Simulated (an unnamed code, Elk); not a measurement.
## Where the states of HfN lie

```yaml
crystal:
  lattice:
    - [0.00000, 2.25900, 2.25900]
    - [2.25900, 0.00000, 2.25900]
    - [2.25900, 2.25900, 0.00000]
  atoms:
    - { symbol: Hf, position: [0.00000, 0.00000, 0.00000] }
    - { symbol: N, position: [0.50000, 0.50000, 0.50000] }
```

The geometry is COD entry 1539063, unchecked; take it as a test cell.

Spin polarisation is left out, and whether a magnetic state lies lower isn't shown here.

Spin–orbit coupling is left out, though it moves levels of the heavy atoms by tenths of an eV or more.

Computed with DFT, PBE, all-electron APW+lo, Dirac cores, scalar-relativistic bands (Elk 11.2.3 with local patches).

Numerical set-up: a Γ-centred 9×9×9 k mesh, Fermi–Dirac smearing of 0.0136 eV, R·Kmax = 8 on the mean sphere radius, lmax = 10, no spin polarisation; the unnamed code's LAPW agrees with Elk's plain run of this crystal in finding no gap (where the two part, Elk's levels and gaps are left out).

Which of the resolved shells contributes most within 0.3 eV of the Fermi level?

Hf d, with 44 % of all states there; N p follows with 14 %.

Where is the centre of the filled Hf d states between -15 eV and the top of the filled states?

-4.28 eV from the Fermi level.

Tabulate the density of states.

States per eV and cell, averaged over 0.6 eV, from -5.5 to 3.5 eV, with energies (bin centres) from the Fermi level; empty bins are left out. The partial columns, the largest 5 alone, are parts inside the muffin-tin spheres by angular momentum, or the part between the spheres (interstitial), summed over atoms of an element.
```tsv
E (eV)	total	Hf d	interstitial	N p	Hf p	Hf f
-5.3	2.87	0.44	1.10	1.16	0.13	0.03
-4.8	1.47	0.22	0.55	0.61	0.05	0.03
-4.2	0.74	0.09	0.26	0.34	0.02	0.02
-3.6	0.17	0.02	0.06	0.09	0.00	0.01
-3.0	0.06	0.01	0.02	0.02	0.00	0.00
-2.4	0.13	0.04	0.06	0.03	0.00	0.00
-1.9	0.23	0.09	0.09	0.04	0.00	0.00
-1.3	0.32	0.13	0.13	0.05	0.00	0.01
-0.7	0.46	0.20	0.18	0.06	0.00	0.01
-0.1	0.63	0.27	0.24	0.09	0.00	0.01
0.5	0.78	0.35	0.29	0.11	0.00	0.02
1.0	0.75	0.35	0.27	0.09	0.00	0.01
1.6	0.60	0.31	0.20	0.06	0.00	0.01
2.2	0.76	0.41	0.23	0.08	0.00	0.01
2.8	1.52	0.82	0.43	0.19	0.01	0.02
3.3	1.77	1.02	0.46	0.19	0.01	0.01
```

Wall times with 2 atoms in the input: unnamed code, 14 s, on one thread (processor not recorded). Time covers all that its run computed. The unnamed code was a development build.
